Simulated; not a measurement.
# Random displacements in AlGaN$_{2}$

Computed with DFT LDA, scalar-relativistic, plane waves, PAW. Cutoff 420 eV, Γ-centred 8×8×6 k-points, Gaussian smearing of 0.05 eV. No spin polarisation. Energies are free energies at this smearing, counted from the undisturbed cell; pressure is positive in compression.

Zero of the scan (as given, not relaxed at this level, and it needn't be the usual structure):

```
Al Ga N
1.0
     3.14088    0.00000    0.00000
     0.00000    3.14088    0.00000
     0.00000    0.00000    4.42384
Al Ga N
1 1 2
Direct
  0.50000 0.50000 0.50000
  0.00000 0.00000 0.00000
  0.50000 0.00000 0.73826
  0.00000 0.50000 0.26174
```

The atoms are displaced (Å, in the unstrained cell):

| atom | ux | uy | uz |
| --- | --- | --- | --- |
| Al1 | 0.283 | 0.235 | 0.001 |
| Ga2 | -0.009 | 0.174 | -0.078 |
| N3 | -0.522 | 0.071 | -0.327 |
| N4 | 0.247 | -0.480 | 0.404 |

The cell is not strained.

(1) What are the energy change, the stress and the forces?

## Answers

(1) ΔE = 1163.5 meV/atom; stress (xx, yy, zz, yz, xz, xy; compression positive) (10.71, 8.91, 20.25, -0.42, -2.62, -6.67) GPa.
| atom | Fx (eV/Å) | Fy | Fz |
| --- | --- | --- | --- |
| Al1 | -0.81 | -1.67 | -0.29 |
| Ga2 | -1.65 | -0.54 | 2.11 |
| N3 | 3.19 | 1.45 | 0.90 |
| N4 | -0.73 | 0.76 | -2.73 |

Cost: 1 run of about 0.47 core-minutes, on Intel Xeon Processor @ 2.50GHz (Skylake/Cascade Lake) (shared hosts).